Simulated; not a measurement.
NiPt:

```
Pt Ni
1.0
     2.70994    0.00000    0.00000
     0.00000    2.70994    0.00000
     0.00000    0.00000    3.57832
Pt Ni
1 1
Direct
  0.00000 0.00000 0.00000
  0.50000 0.50000 0.50000
```

The cell comes from a database or a generator and needn't be the stable form of this composition.

Base run:

* Program: an electronic-structure code
* Functional: LDA
* Potentials or basis: all-electron LAPW, scalar-relativistic
* Cutoff: 291 eV (chosen from the basis error)
* Basis error allowed: 0.001 eV/atom
* k mesh: 10 × 10 × 8
* Occupations: fermi-dirac, width 0.05 eV
* Spin: collinear spin, ferromagnetic start
* Starting moments: [0.0, 1.0] μB

Its results: pressure -11.9 GPa; net moment 1.00 μB per cell; site moments Pt +0.33; Ni +0.69 μB.

Problem. The run is repeated on the same cell with these changes: functional from LDA to PBE. What comes out?

Solution. Pressure 4.8 GPa; net moment 1.11 μB per cell; site moments Pt +0.37; Ni +0.77 μB.

PBE binds less tightly than LDA, so the same cell stands under more pressure.

Wall times with 2 atoms in the input: LDA band structure, 2.6 min; PBE band structure, 2.6 min. They ran on 2 threads of Intel Xeon at 2.5 GHz (Skylake/Cascade Lake). This isn't a like-for-like benchmark. The hosts were shared, so the times are rough. The program was a development build.
